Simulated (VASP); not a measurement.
# LiTiTe2 (P-3m1) in VASP: a series of runs

One crystal, LiTiTe2, is run at these levels: PBEsol, PBE; tasks: single point.

All numbers are computed with VASP 6.6.1; they aren't measurements. Logs are shortened: lines on timing, memory, paths and dates and some standing lists are left out, and cuts for length are marked.

## 1. The structure

The structure is trigonal, space group P-3m1 (No. 164). The conventional cell has a = 4.002 Å, b = 4.002 Å, c = 6.879 Å, α = 90.00°, β = 90.00°, γ = 120.00°. Te (site symmetry 3m) is surrounded by 3 Ti at 2.83 Å and 3 Li at 2.93 Å. Ti (site symmetry -3m) has 6 Te at 2.83 Å as nearest neighbours. Around Li (site symmetry -3m) lie 6 Te at 2.93 Å.

The cell comes from a database or a generator and needn't be the stable form of this composition.

## 2. Single point, PBEsol

File INCAR:

```
SYSTEM = LiTiTe2
PREC = Accurate
ENCUT = 500
EDIFF = 1E-6
ISMEAR = 0
SIGMA = 0.05
LREAL = .FALSE.
LASPH = .TRUE.
NELM = 60
ALGO = Normal
ISIF = 2
LWAVE = .FALSE.
LCHARG = .FALSE.
GGA = PS
```

File KPOINTS:

```
regular mesh
0
G
  8 8 4
  0 0 0
```

File POSCAR:

```
LiTiTe2
1.0
    4.0021455302      0.0000000000      0.0000000000
   -2.0010727651      3.4659596988      0.0000000000
    0.0000000000      0.0000000000      6.8785479800
Te Ti Li
2 1 1
Direct
    0.6666666667      0.3333333333      0.7613636500
    0.3333333333      0.6666666667      0.2386363500
    0.0000000000      0.0000000000      0.0000000000
    0.0000000000      0.0000000000      0.5000000000
```

Potentials or basis: VASP PAW PBE potentials, release 64 (Te, Ti, Li).

Launch:

```bash
$ cat potpaw_PBE.64/Te/POTCAR potpaw_PBE.64/Ti/POTCAR potpaw_PBE.64/Li/POTCAR > POTCAR
$ mpirun -np 1 vasp_std > vasp.out
```

OUTCAR:

```text
SYSTEM = LiTiTe2
   PREC = Accurate
   ENCUT = 500
   EDIFF = 1E-6
   ISMEAR = 0
   LREAL = .FALSE.
   LASPH = .TRUE.
   NELM = 60
   ISIF = 2
   GGA = PS

 ion  position               nearest neighbor table
   1  0.667  0.333  0.761-   3 2.83   3 2.83   3 2.83   4 2.93   4 2.93   4 2.93
   2  0.333  0.667  0.239-   3 2.83   3 2.83   3 2.83   4 2.93   4 2.93   4 2.93
   3  0.000  0.000  0.000-   1 2.83   2 2.83   1 2.83   2 2.83   1 2.83   2 2.83
   4  0.000  0.000  0.500-   1 2.93   2 2.93   1 2.93   2 2.93   1 2.93   2 2.93

  LATTYP: Found a hexagonal cell.
 ALAT       =     4.0021455302
 C/A-ratio  =     1.7187151062

  Lattice vectors:

 A1 = (   4.0021455302,   0.0000000000,   0.0000000000)
 A2 = (  -2.0010727651,   3.4659596988,   0.0000000000)
 A3 = (   0.0000000000,   0.0000000000,   6.8785479800)

Analysis of symmetry for initial positions (statically):
=====================================================================
 Subroutine PRICEL returns:
 Original cell was already a primitive cell.

 Routine SETGRP: Setting up the symmetry group for a
 hexagonal supercell.

 Subroutine GETGRP returns: Found 12 space group operations
 (whereof 12 operations were pure point group operations)
 out of a pool of 24 trial point group operations.

The static configuration has the point symmetry D_3d.

Analysis of symmetry for dynamics (positions and initial velocities):
=====================================================================
 Subroutine PRICEL returns:
 Original cell was already a primitive cell.

 Routine SETGRP: Setting up the symmetry group for a
 hexagonal supercell.

 Subroutine GETGRP returns: Found 12 space group operations
 (whereof 12 operations were pure point group operations)
 out of a pool of 24 trial point group operations.

The dynamic configuration has the point symmetry D_3d.

 Subroutine INISYM returns: Found 12 space group operations
 (whereof 12 operations are pure point group operations),
 and found     1 'primitive' translations

----------------------------------------------------------------------------------------

                                     Primitive cell

  volume of cell :      95.4142

  direct lattice vectors                    reciprocal lattice vectors
     4.002145530  0.000000000  0.000000000     0.249865976  0.144260189  0.000000000
    -2.001072765  3.465959699  0.000000000     0.000000000  0.288520377  0.000000000
     0.000000000  0.000000000  6.878547980     0.000000000  0.000000000  0.145379519

[... 101 lines left out ...]
   EFERMI =   0.00;   METHOD = LEGACY
   ISMEAR =     0;   SIGMA  =   0.05  broadening in eV -4-tet -1-fermi 0-gaus
   EFERMI_NEDOS =   21; number of points for ismear=-14 and -15
   IALGO  =     38    algorithm
   IMIX   =      4    mixing-type and parameters
     AMIX     =   0.40;   BMIX     =  1.00
     AMIX_MAG =   1.60;   BMIX_MAG =  1.00
  volume/ion in A,a.u.               =      23.85       160.97
  Fermi-wavevector in a.u.,A,eV,Ry     =   0.921199  1.740814 11.546005  0.848607
  Thomas-Fermi vector in A             =   2.046589
   LORBIT       =      0    0 simple, 1 ext, 2 COOP (PROOUT), +10 PAW based schemes
   GGA     = PS    functional components
   LHFCALC =     F    Hartree Fock is set to
   AEXX    =    0.0000 exact exchange contribution
   IVDW    =     0    specifies the selected vdW correction
   LEPSILON=     F    determine dielectric tensor
   LRPA    =     F    only Hartree local field effects (RPA)
 non-spin polarized calculation
 Gauss-broadening in eV      SIGMA  =   0.05
  energy-cutoff  :      500.00
  volume of cell :       95.41
 maximum number of plane-waves:      2449
 NGX is ok and might be reduce to    30
   NGX = 15   NGY = 15   NGZ = 25

 number of electron      17.0000000 magnetization

 Free energy of the ion-electron system (eV)
  ---------------------------------------------------
  ext. energy  EPLUGINS =         0.00000000
  ---------------------------------------------------
  free energy    TOTEN  =       -20.53942242 eV

  energy without entropy =      -20.53227004  energy(sigma->0) =      -20.53584623

 E-fermi :   5.2919     XC(G=0):  -9.4960

 val. band max:        5.2845022526   @ k =   0.0000   0.0000   0.2500
 cond. band min:       5.2925068853   @ k =   0.0000   0.0000   0.0000
 fundamental gap:      0.0080046327
 Fermi energy:         5.2918802823

 k-point     1 :       0.0000    0.0000    0.0000
  band No.  band energies     occupation
      1      -7.1422      2.00000
      2      -6.0132      2.00000
      3      -0.0653      2.00000
      4       2.9505      2.00000
      5       2.9505      2.00000
      6       4.5564      2.00000
      7       5.0294      2.00000
      8       5.0294      2.00000
      9       5.2925      0.98586
     10       5.2925      0.98586
     11       5.3529      0.08433
     12       7.4967      0.00000
[... 331 lines left out ...]
 k-point    24 :       0.2500    0.2500    0.2500
  band No.  band energies     occupation
      1      -5.8952      2.00000
      2      -5.6331      2.00000
      3       0.7267      2.00000
      4       0.9028      2.00000
      5       1.8500      2.00000
      6       2.1815      2.00000
      7       2.4283      2.00000
      8       3.0787      2.00000
      9       5.5056      0.00000
     10       5.8443      0.00000
     11       5.9537      0.00000
     12       6.6239      0.00000

 [... further k-points ...]

------------------------ aborting loop because EDIFF is reached ----------------------------------------

  FORCE on cell =-STRESS in cart. coord.  units (eV):
  Direction    XX          YY          ZZ          XY          YZ          ZX
  --------------------------------------------------------------------------------------
  -------------------------------------------------------------------------------------
  Total       -2.4352597     -2.4352597     -1.4297204     -0.0000000      0.0000000      0.0000000
  in kB      -40.8924101    -40.8924101    -24.0075885     -0.0000000      0.0000000      0.0000000
  external PRESSURE =     -35.2641363 kB  Pullay stress =       0.0000000 kB

 VOLUME and BASIS-vectors are now :
 -----------------------------------------------------------------------------
  energy-cutoff  :      500.00
  volume of cell :       95.41
      direct lattice vectors                 reciprocal lattice vectors
     4.002145530  0.000000000  0.000000000     0.249865976  0.144260189  0.000000000
    -2.001072765  3.465959699  0.000000000     0.000000000  0.288520377  0.000000000
     0.000000000  0.000000000  6.878547980     0.000000000  0.000000000  0.145379519

 POSITION                                       TOTAL-FORCE (eV/Angst)
 -----------------------------------------------------------------------------------
      2.00107      1.15532      5.23708         0.000000      0.000000      0.187295
     -0.00000      2.31064      1.64147         0.000000      0.000000     -0.187295
      0.00000      0.00000      0.00000        -0.000000      0.000000     -0.000000
      0.00000      0.00000      3.43927        -0.000000      0.000000     -0.000000
 -----------------------------------------------------------------------------------
    total drift:                               -0.000000      0.000000      0.000000

  FREE ENERGIE OF THE ION-ELECTRON SYSTEM (eV)
  ---------------------------------------------------
  free  energy   TOTEN  =       -20.5394224239 eV

  energy  without entropy=      -20.5322700406  energy(sigma->0) =      -20.53584623
```

OSZICAR:

```text
N       E                     dE             d eps       ncg     rms          rms(c)
DAV:   1     0.839916227073E+02    0.83992E+02   -0.57929E+03   840   0.108E+03
DAV:   2    -0.123249712116E+02   -0.96317E+02   -0.92223E+02   960   0.195E+02
DAV:   3    -0.227548904268E+02   -0.10430E+02   -0.99711E+01  1248   0.634E+01
DAV:   4    -0.230732288236E+02   -0.31834E+00   -0.31735E+00  1060   0.119E+01
DAV:   5    -0.230807146432E+02   -0.74858E-02   -0.74851E-02  1100   0.220E+00    0.116E+01
DAV:   6    -0.217343424714E+02    0.13464E+01   -0.25886E+01  1240   0.350E+01    0.916E+00
DAV:   7    -0.208417398160E+02    0.89260E+00   -0.14172E+01  1248   0.378E+01    0.543E+00
DAV:   8    -0.205573052191E+02    0.28443E+00   -0.11838E+00  1236   0.886E+00    0.135E+00
DAV:   9    -0.205526486649E+02    0.46566E-02   -0.18393E-01  1244   0.355E+00    0.102E+00
DAV:  10    -0.205417277418E+02    0.10921E-01   -0.11330E-01  1260   0.314E+00    0.441E-01
DAV:  11    -0.205394263377E+02    0.23014E-02   -0.94403E-03  1312   0.939E-01    0.268E-01
DAV:  12    -0.205394981269E+02   -0.71789E-04   -0.32871E-04  1124   0.149E-01    0.134E-01
DAV:  13    -0.205394256778E+02    0.72449E-04   -0.23344E-04  1324   0.147E-01    0.371E-02
DAV:  14    -0.205394263530E+02   -0.67515E-06   -0.11536E-05  1016   0.251E-02    0.157E-02
DAV:  15    -0.205394223497E+02    0.40033E-05   -0.15589E-05  1292   0.379E-02    0.308E-03
DAV:  16    -0.205394224239E+02   -0.74265E-07   -0.29808E-07   600   0.433E-03
   1 F= -.20539422E+02 E0= -.20535846E+02  d E =-.715238E-02
```

Wall time 24 s (1 thread of Intel Xeon 6975P-C (Granite Rapids), shared host); peak memory 0.23 GiB.

Results:

```
Free energy            : -20.5394 eV
Pressure               : -3.5 GPa
Largest force          : 0.187 eV/Å
Band gap on the k mesh : none (metal or under the smearing width)
```

Forces in eV/Å, atoms in the order of the input:
```
Te   0.000  0.000  0.187
Te   0.000  0.000 -0.187
Ti   0.000  0.000  0.000
Li   0.000  0.000  0.000
```

Stress tensor (GPa, compression positive):
```
-4.09  0.00  0.00
 0.00 -4.09  0.00
 0.00  0.00 -2.40
```

Levels at points of the mesh, in eV from the Fermi level:
```
           k point  band 5  band 6  band 7  band 8  band 9  band 10  band 11  band 12
(0.00, 0.00, 0.00)   -2.34   -0.74   -0.26   -0.26    0.00     0.00     0.06     2.20
(0.50, 0.00, 0.00)   -3.39   -2.89   -2.32   -2.11   -0.33     0.55     0.78     1.69
(0.00, 0.00, 0.50)   -2.31   -2.31   -0.36   -0.36   -0.02    -0.02     0.46     2.38
(0.50, 0.00, 0.50)   -2.99   -2.59   -1.94   -1.69   -0.59     0.55     0.77     1.70
```

Caveat: the PAW data sets were made with another functional, which shifts forces and pressure a little.

(Part 1 of 2 ends here.)
